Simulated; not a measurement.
## One run on MnPt (P4/mmm): exchange couplings and spin waves by the force theorem

These are results of an electronic-structure code, DFT, PBE, all-electron PAW with datasets made for the crystal, scalar-relativistic, not measurements.

Command: `dft run input.yaml --threads 2 --pin off --max-ram 5120MiB --backend cpu --events-out ev --progress --plain --runs-dir out`

```yaml
crystal:
  lattice:
    - [2.83, 0.0, 0.0]
    - [0.0, 2.83, 0.0]
    - [0.0, 0.0, 3.66]
  atoms:
    - { symbol: Mn, position: [0.0, 0.0, 0.0], spin: 3.7 }
    - { symbol: Pt, position: [0.5, 0.5, 0.5], spin: 0.4 }
magnetization:
  spin_polarized: true
kpoints:
  mp_grid: { grid: [9, 9, 12] }
  band_path:
    path:
      - [0.0, 0.0, 0.0]
      - [0.0, 0.5, 0.0]
      - [0.5, 0.5, 0.0]
      - [0.0, 0.0, 0.0]
      - [0.0, 0.0, 0.5]
      - [0.0, 0.5, 0.5]
      - [0.5, 0.5, 0.5]
      - [0.0, 0.0, 0.5]
      - [0.0, 0.5, 0.0]
    npoints: 8
scf:
  occupations: { method: fermi_dirac, width: 0.05 }
  lower_state_search: "off"
hamiltonian:
  xc: pbe
  pseudopotentials: { kind: all_electron, datasets: crystal }
output:
  eigenvalues: false
  eigenstates:
    nscf_kmesh: { grid: [9, 9, 12] }
    top_band: c22
    exchange_couplings: { magnetic: [{ species: Mn }] }
```

Log:

```
settings of this run that can trade accuracy for cost: output.eigenvalues: false. Do not mix this run's numbers with those of runs without the same settings; the input reference describes each key
hamiltonian.pseudopotentials.datasets: crystal makes datasets for this crystal and solves the spheres of its atoms anew in each pass: cutoff 290.0 eV, the density's 1160.0 eV; for an error of 0.50 meV an atom under PBE, 1.0 meV for the cell; an energy difference from a run of another recipe may be off by several times the error for the cell, under r2SCAN by more, where some 0.1 meV an atom stays a …
Engine: dft
Pseudopotentials: kind: all_electron
Pseudopotential: Mn, paw, valence charge 15, recommended cutoff 290 eV (normal), crystal/all_electron/pbe/scalar/gaussian/Mn, Koelling and Harmon's equation, gaussian nucleus
Pseudopotential: Pt, paw, valence charge 18, recommended cutoff 290 eV (normal), crystal/all_electron/pbe/scalar/gaussian/Pt, Koelling and Harmon's equation, gaussian nucleus
Functional definition: PBE
  parameter kappa = 0.804
  parameter beta = 0.06672455060314922
  exchange = pbe_x(kappa = kappa, mu = beta*pi^2/3)
  correlation = pbe_c(beta = beta)
Crystal: 2 atoms, lattice volume = 29.313 Å³
Basis set: ecut = 290 eV, 343 PW (Γ), exchange–correlation on 32×32×48 points (8 copies of the dense FFT grid, shifted against one another)
Bands: 23, of which v1, the nominal top of the filled ones, is band 17 counted from 1 (16 counted from 0)
Symmetry: 16 space group operations
Space group: P4/mmm (ITA 123), of the structure as read, at distance tolerance 3.1e-5 Å
Magnetic group: BNS 123.339 (UNI 999), of the structure as read, at distance tolerance 3.1e-5 Å
k-points: 105 of 972
Non-local potential: Mn, projectors of the file, l = 0: 2, l = 1: 2, l = 2: 2
Non-local potential: Pt, projectors of the file, l = 0: 3, l = 1: 2, l = 2: 2
PAW form: soft (Blöchl's): semilocal exchange-correlation on the pseudo side does not see the compensation charge
PAW one-centre angular grid: Mn, 590 points (default); XC on its mesh's 1929 points in the sphere
PAW one-centre angular grid: Pt, 590 points (default); XC on its mesh's 1817 points in the sphere
Initial density: superposition of atomic densities (chi_scale 0.1, normalization cell)
Starting moments: Σ|m| = 4.1 μB on 2 of 2 sites
[...]
By the cutoff:   a pressure is off by up to 0.022 GPa (6 times that energy over an atom's volume, and 0.004 GPa: a bound that held against runs at twice the plane waves)
Past the cutoffs: a stress includes 0.0029 GPa for waves and charges beyond them
In the spheres:  the bands' charges fall short by 7.5e-7 e at most (sound up to 1e-3)
Fermi energy:    22.377075 eV
--- Per-component energies (eV) ---
  E_band       = -272.687902
  E_kinetic    = 314.742162
  E_local      = -2115.432488  (includes V_loc(G=0)·N_el)
  E_nonlocal   = -164.647039
  E_hartree    = 1154.217665
  E_xc         = -111.392602
  E_vxc        = -144.537363  (∫ρ·V_xc dr)
  E_paw        = -535778.648544  (= ΣΔE_a)
  E_vpaw       = -9332.890475  (= ΣTr[D̂ρ^β])
  E_ewald      = -4646.545741
  E_smearing   = -0.012597  (= −TS)
  E_closure    = 8861.647889  (closes the sum)
  Σ components = -532486.071293   (vs F -532486.071293, Δ=0.00e0)
  The terms above E_closure are by the made datasets' own strengths, without shells solved beside the bands.
--- Band table (eV; the first three rows and the last of 210) ---
  k-point 0 ↑: bands = ["-76.1246", "-58.6278", "-30.3681", "-30.2811", "-30.2811", "-27.3290", "-27.3290", "-27.3281", "13.0718", "16.3272", "16.5070", "19.0997", "19.0997", "19.7555", "20.3988", "21.0267", "21.9467", "22.2825", "22.2825", "25.2801", "32.6401"]
  k-point 1 ↑: bands = ["-76.1246", "-58.6278", "-30.3680", "-30.2809", "-30.2809", "-27.3292", "-27.3292", "-27.3292", "13.1646", "16.3673", "16.5400", "19.1319", "19.1319", "19.7047", "20.4219", "20.9892", "21.9188", "22.1882", "22.1882", "24.8075", "33.0271"]
  k-point 2 ↑: bands = ["-76.1246", "-58.6278", "-30.3678", "-30.2804", "-30.2804", "-27.3323", "-27.3297", "-27.3297", "13.4364", "16.4788", "16.6353", "19.2284", "19.2284", "19.5610", "20.4898", "20.8805", "21.8379", "21.9294", "21.9294", "23.7146", "33.5980"]
  k-point 104 ↓: bands = ["-75.8659", "-54.5305", "-30.1621", "-30.1616", "-30.0417", "-23.4226", "-23.4223", "-23.3450", "17.1364", "17.9208", "17.9997", "20.8557", "20.9790", "21.3332", "21.4687", "23.0101", "24.5050", "25.3761", "28.4490", "29.9258", "30.4630"]
settings of this run that can trade accuracy for cost: output.eigenvalues: false. Do not mix this run's numbers with those of runs without the same settings; the input reference describes each key
```

exchange_couplings.tsv:

```
# site	partner	cell_1	cell_2	cell_3	displacement_x_ang	displacement_y_ang	displacement_z_ang	distance_ang	coupling_mev
# format = dft-exchange-couplings/3
# nscf_kmesh_grid = 9 9 12
# n_bands = 39
# mesh_fermi_ev = 22.377
# occupation_method = fermi_dirac
# smearing_width_ev = 0.05
# xc_rung = gga
# a1_ang = 2.83 0 0
# a2_ang = 0 2.83 0
# a3_ang = 0 0 3.66
# atom = 0 Mn magnetic 0 0 0 4.1016 7.378 0.074126 -
# atom = 1 Pt relaxed 0.5 0.5 0.5 0.10426 0.079202 0.00079021 -
# moments = constrained
# kernel_scale = 0.99644
# constrained_moments_mub = 3.7923
# turning_moments_mub = 4.2058
# field_residual = 0.019605
# moved_by_upper_bands = 0.0017759
# mean_field_moved_by_upper_bands = 7.9265e-05
# mean_field_temperature_k = 1703.5
# mean_field_q_frac = 0.44444 0.44444 0
# no_ordering_temperature = state_not_lowest
# no_stiffness = state_not_lowest
# whole_within_ang = 12.735
0	0	-1	0	0	-2.83	0	0	2.83	-40.487
0	0	0	-1	0	0	-2.83	0	2.83	-40.487
0	0	0	1	0	0	2.83	0	2.83	-40.487
0	0	1	0	0	2.83	0	0	2.83	-40.487
0	0	0	0	-1	0	0	-3.66	3.66	21.192
0	0	0	0	1	0	0	3.66	3.66	21.192
0	0	-1	-1	0	-2.83	-2.83	0	4.0022	-6.5548
0	0	-1	1	0	-2.83	2.83	0	4.0022	-6.5548
0	0	1	-1	0	2.83	-2.83	0	4.0022	-6.5548
0	0	1	1	0	2.83	2.83	0	4.0022	-6.5548
0	0	-1	0	-1	-2.83	0	-3.66	4.6265	-3.6437
0	0	-1	0	1	-2.83	0	3.66	4.6265	-3.6437
0	0	0	-1	-1	0	-2.83	-3.66	4.6265	-3.6437
0	0	0	-1	1	0	-2.83	3.66	4.6265	-3.6437
0	0	0	1	-1	0	2.83	-3.66	4.6265	-3.6437
0	0	0	1	1	0	2.83	3.66	4.6265	-3.6437
0	0	1	0	-1	2.83	0	-3.66	4.6265	-3.6437
0	0	1	0	1	2.83	0	3.66	4.6265	-3.6437
0	0	-1	-1	-1	-2.83	-2.83	-3.66	5.4234	-2.7792
0	0	-1	-1	1	-2.83	-2.83	3.66	5.4234	-2.7792
[...]
```

magnon_bands.tsv:

```
# distance_inv_ang	q_1	q_2	q_3	is_on_mesh	least_cost_mev	mode	energy_mev	sense
# format = dft-magnon-bands/1
# nscf_kmesh_grid = 9 9 12
# whole_turn_by_bands_mev = 37.458
# magnetic_atoms = 0
# least_rotation_mev = -413.79
# least_rotation_q_frac = 0.44444 0.44444 0
# least_rotation_pattern = 1 0
0	0	0	0	1	0	1	0	1
0.13876	0	0.0625	0	0	-8.8693	1	-8.4352	1
0.27753	0	0.125	0	0	-33.674	1	-32.026	1
0.41629	0	0.1875	0	0	-74.327	1	-70.69	1
0.55505	0	0.25	0	0	-132.9	1	-126.4	1
0.69381	0	0.3125	0	0	-199.85	1	-190.07	1
0.83258	0	0.375	0	0	-252.45	1	-240.09	1
0.97134	0	0.4375	0	0	-277.51	1	-263.93	1
1.1101	0	0.5	0	0	-283.06	1	-269.21	1
1.2489	0.0625	0.5	0	0	-287.97	1	-273.87	1
1.3876	0.125	0.5	0	0	-298.5	1	-283.89	1
1.5264	0.1875	0.5	0	0	-308.09	1	-293.01	1
1.6652	0.25	0.5	0	0	-318.6	1	-303.01	1
1.8039	0.3125	0.5	0	0	-341	1	-324.31	1
1.9427	0.375	0.5	0	0	-380.67	1	-362.04	1
2.0814	0.4375	0.5	0	0	-423.23	1	-402.52	1
2.2202	0.5	0.5	0	0	-441.99	1	-420.36	1
2.4164	0.4375	0.4375	0	0	-407.34	1	-387.41	1
2.6127	0.375	0.375	0	0	-343.71	1	-326.89	1
2.8089	0.3125	0.3125	0	0	-279.99	1	-266.29	1
3.0052	0.25	0.25	0	0	-211.7	1	-201.34	1
3.2014	0.1875	0.1875	0	0	-141.95	1	-135.01	1
3.3976	0.125	0.125	0	0	-69.825	1	-66.408	1
3.5939	0.0625	0.0625	0	0	-17.974	1	-17.094	1
3.7901	0	0	0	1	0	1	0	1
3.8974	0	0	0.0625	0	-1.7183	1	-1.6343	1
4.0047	0	0	0.125	0	-10.978	1	-10.441	1
4.112	0	0	0.1875	0	-19.98	1	-19.002	1
4.2193	0	0	0.25	1	-21.34	1	-20.296	1
4.3266	0	0	0.3125	0	-28.169	1	-26.79	1
4.4339	0	0	0.375	0	-43.148	1	-41.036	1
4.5412	0	0	0.4375	0	-57.788	1	-54.96	1
4.6485	0	0	0.5	1	-64.376	1	-61.226	1
4.7873	0	0.0625	0.5	0	-65.824	1	-62.603	1
4.926	0	0.125	0.5	0	-65.664	1	-62.451	1
5.0648	0	0.1875	0.5	0	-59.504	1	-56.592	1
5.2035	0	0.25	0.5	0	-56.519	1	-53.754	1
[...]
```

In the table E = −Σ J e_i·e_j over ordered pairs, so positive J favours parallel moments; the file's long notes are left out. The flag state_not_lowest says that some rotation lowers the energy by these couplings, so the mean-field temperature in the header isn't an ordering temperature of this state, and negative spin-wave energies mark the unstable rotations. Convergence in k wasn't tested.

Site moments (μB): Mn1 3.73, Pt2 0.37. Cell moment 4.17 μB.

The magnetic group in the log treats spin as a scalar label, without spin–orbit coupling.

The runs typed with the search for lower states off end where their start leads. Spin–orbit coupling is left out although heavy atoms are present. The program couldn't verify every level among the many empty bands that the force theorem sums over. The magnetic state is the one that this cell and start allow. It needn't be the compound's measured order, which may need a larger cell or be absent.

It took 79 s on 2 threads of Arm Neoverse V2, with other jobs on the host, peak memory 0.93 GiB.
